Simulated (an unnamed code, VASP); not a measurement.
**Two plane-wave programs on TiO**

POSCAR

```
TiO
1.0
    3.0310000000      0.0000000000      0.0000000000
   -1.5155000000      2.6249229989      0.0000000000
    0.0000000000      0.0000000000      3.2377000000
Ti O
1 1
Direct
    0.6666666667      0.3333333333      0.0000000000
    0.0000000000      0.0000000000      0.5000000000
```

The input INCAR.step1:

```
SYSTEM = TiO
ALGO     = Normal         ! electronic algorithm
EDIFF    = 1E-5           ! SCF threshold, eV
ENCUT    = 520            ! plane-wave cutoff, eV
GGA      = PE             ! functional
ISIF     = 2              ! what is computed and relaxed
ISMEAR   = -1             ! smearing method
LASPH    = .TRUE.         ! aspherical terms in the spheres
LCHARG   = .FALSE.        ! write CHGCAR
LMAXMIX  = 4              ! l up to which the mixer works
LREAL    = .FALSE.        ! projectors in reciprocal space
LWAVE    = .TRUE.         ! write WAVECAR
NELM     = 60             ! most SCF steps
PREC     = Accurate       ! precision mode
SIGMA    = 0.05           ! smearing width, eV
```

The input INCAR.step2:

```
SYSTEM = TiO
AEXX     = 0.25           ! exact-exchange fraction
ALGO     = Normal         ! electronic algorithm
EDIFF    = 1E-7           ! SCF threshold, eV
ENCUT    = 520            ! plane-wave cutoff, eV
GGA      = PE             ! functional
HFRCUT   = -1           
ISIF     = 2              ! what is computed and relaxed
ISMEAR   = -1             ! smearing method
ISTART   = 1            
LASPH    = .TRUE.         ! aspherical terms in the spheres
LCHARG   = .FALSE.        ! write CHGCAR
LHFCALC  = .TRUE.         ! exact exchange
LMAXMIX  = 4              ! l up to which the mixer works
LREAL    = .FALSE.        ! projectors in reciprocal space
LWAVE    = .FALSE.        ! write WAVECAR
NELM     = 60             ! most SCF steps
PREC     = Accurate       ! precision mode
PRECFOCK = Fast         
SIGMA    = 0.05           ! smearing width, eV
```

KPOINTS

```
k-points
0
G
  5 5 4
  0 0 0
```

The input KPOINTS_OPT:

```
path GMKGALHA,LM,KH
12
line-mode
reciprocal
 0.0000000000  0.0000000000  0.0000000000  G
 0.5000000000  0.0000000000  0.0000000000  M

 0.5000000000  0.0000000000  0.0000000000  M
 0.3333333333  0.3333333333  0.0000000000  K

 0.3333333333  0.3333333333  0.0000000000  K
 0.0000000000  0.0000000000  0.0000000000  G

 0.0000000000  0.0000000000  0.0000000000  G
 0.0000000000  0.0000000000  0.5000000000  A

 0.0000000000  0.0000000000  0.5000000000  A
 0.5000000000  0.0000000000  0.5000000000  L

 0.5000000000  0.0000000000  0.5000000000  L
 0.3333333333  0.3333333333  0.5000000000  H

 0.3333333333  0.3333333333  0.5000000000  H
 0.0000000000  0.0000000000  0.5000000000  A

 0.5000000000  0.0000000000  0.5000000000  L
 0.5000000000  0.0000000000  0.0000000000  M

 0.3333333333  0.3333333333  0.0000000000  K
 0.3333333333  0.3333333333  0.5000000000  H
```

input.yaml

```yaml
crystal:
  lattice:
    - [3.031, 0.0, 0.0]
    - [-1.5155, 2.6249229989, 0.0]
    - [0.0, 0.0, 3.2377]
  atoms:
    - { symbol: Ti, position: [0.6666666667, 0.3333333333, 0.0] }
    - { symbol: O, position: [0.0, 0.0, 0.5] }
hamiltonian:
  xc: pbe0
  pseudopotentials: { kind: paw }
kpoints:
  mp_grid: { grid: [5, 5, 4] }
scf:
  occupations: { method: fermi_dirac, width: 0.05 }
output:
  forces: true
  stress: true
  eigenvalues: true
```

Alike in both runs: functional PBE0; k mesh 5 × 5 × 4; occupations fermi-dirac, width 0.05 eV; no spin polarisation.

|  | VASP | unnamed code |
| --- | --- | --- |
| version | VASP 6.6.1 | unnamed code |
| potentials or method | VASP PAW PBE potentials, release 64 (Ti_sv, O) | unnamed-code PAW |
| plane-wave cutoff (eV) | 520 | 420 |
| valence electrons in the cell | 18 | 18 |
| task | band structure | single point |

```tsv
	VASP	unnamed code	unnamed code less VASP
gap on the k mesh at the Fermi level (eV)	1.14	1.18	+0.039
least direct gap on the mesh (eV)	1.14	1.18	+0.043
```

Caveats: the k mesh is coarse (spacing up to 0.49 Å⁻¹), so the values aren't converged, least of all with exact exchange; the mesh misses the band edges, which the band path finds closer together (VASP); odd divisions of the mesh miss points on the zone boundary, where band edges often lie, so the gap on the mesh can be too wide (unnamed code).

How long it took:

|  | VASP | unnamed code |
| --- | --- | --- |
| wall time | not given | 15 s |
| run on | 1 core | 2 threads |
| processor | Intel Xeon Platinum 8559C (Emerald Rapids) | AMD EPYC 7R13 (Zen 3) |
| GPUs | none | 1 NVIDIA H100 GPU |
| launch command | `mpirun -np 1 vasp_std > vasp.out` | not recorded |

Each time is that of a single run on a shared host, so it is rough. A run may also have computed things that aren't shown. The unnamed code was a development build.
